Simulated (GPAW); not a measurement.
The system is TiSeS.

```
Se Ti S
1.0
     3.48827    0.00000    0.00000
    -1.74413    3.02093    0.00000
     0.00000    0.00000    6.18189
Se Ti S
1 1 1
Cartesian
  1.7441 1.0070 1.5035
  0.0000 2.0140 6.0952
  0.0000 0.0000 4.7651
```

The cell comes from a database or a generator and needn't be the stable form of this composition.

Base run:

| Property | Result |
| --- | --- |
| Program | GPAW 26.7.0 |
| Functional | PBEsol |
| Potentials or basis | PAW data sets generated in the run's folder for this functional |
| Cutoff | 600 eV |
| Basis | pw |
| k mesh | 8 × 8 × 4 |
| Occupations | fermi-dirac, width 0.05 eV |
| Spin | no spin polarisation |
| Hubbard terms | Ti d U = 8 eV |

Its results: pressure 2.8 GPa; largest force 0.562 eV/Å.

Problem. The run is repeated on the same cell with these changes: hubbard terms from Ti d U = 8 eV to Ti d U = 3 eV. What comes out?

Solution. Pressure -0.8 GPa; largest force 0.148 eV/Å.

Caveats: this functional lacks dispersion, which binds the layers, so the pressure and a relaxed spacing across them are unreliable; U without spin polarisation on a metal has little footing (some runs).

Not every run made on this cell is shown here.

Of two timed runs behind this (PBEsol+U band structure; inputs of 3 atoms), the shorter took 66 s of wall time and the longer 71 s, on one thread of Arm Neoverse V2. The hosts were shared, so the times are rough.
